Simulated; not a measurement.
**Sensitivity of the gradients in La2CN3Cl to the input**

Cell: a measured structure from the Crystallography Open Database (COD), taken as it stands.

Space group Cmmm (No. 65); a = 9.6345, b = 13.3914, c = 3.9568 Å.

| site | Wyckoff | site symmetry | x | y | z |
| --- | --- | --- | --- | --- | --- |
| La1 | 4i | m2m | 0.5000 | 0.8613 | 0.0000 |
| La3 | 4h | 2mm | 0.2111 | 0.0000 | 0.5000 |
| C | 4f | ..2/m | 0.2500 | 0.2500 | 0.5000 |
| N7 | 4g | 2mm | 0.3434 | 0.0000 | 0.0000 |
| N9 | 8q | ..m | 0.6713 | 0.8226 | 0.5000 |
| Cl | 4i | m2m | 0.5000 | 0.6222 | 0.0000 |

One atom of each set is listed; the run and its k-mesh use a cell of 14 atoms with edges of 8.25, 8.25, 3.96 Å.

Reference run. The numbers come from a DFT calculation (PBE, plane waves and PAW (field gradients read without the response of the frozen cores, which leaves them typically 4 to 6 % off), scalar-relativistic, 420 eV cutoff, Γ-centred 4×4×7 k-points, Fermi–Dirac smearing 0.02 eV).

(1) The input is changed as follows: `hamiltonian.hubbard`: not typed → {sites: [{species: La, l: f, u_eff: 1.0}], double_counting: fll}; `scf.eigensolver.kind`: not typed → davidson; `basis.precision`: not typed → f64; `scf.occupations.method`: fermi_dirac → gaussian; `scf.occupations.width`: 0.02 → 0.1. What happens to V_zz (10²¹ V/m²) and η?

Results:

(1) 

```
site  V_zz reference  η reference  V_zz changed  η changed
 La1           -8.19         0.38         -8.18       0.39
 La3          -15.21         0.28        -15.26       0.26
   C           -3.35         0.06         -3.36       0.06
  N7            0.79         0.12          0.84       0.09
  N9            1.61         0.32          1.63       0.33
  Cl            1.47         0.04          1.52       0.05
```

The largest change of V_zz is on La3, from -15.21 to -15.26. In per cent, |V_zz| changes by 0 on La, 0 on C, +1 to +6 on N, +3 on Cl (all sites that start above 0.5). The gap of 2.0 eV is far wider than the smearing, so the levels stay full or empty whatever the smearing's form; with a small gap this would fail. SCF iterations: 8 and 13.

On the reference run: Without spin–orbit coupling (the program notes it for La) the gradients can shift by some per cent, and by up to a factor of two, as the program warns.

Run times: of two timed runs behind this (inputs of 14 atoms), the shorter took 27 s of wall time and the longer 59 s, on one thread of Intel Xeon 6975P-C (Granite Rapids). Launch command: `dft run input.yaml --threads 1 --pin off --max-ram 3072MiB --backend cpu --events-out ev --progress --plain --runs-dir out`. The hosts were shared with other jobs. The program was a development build.
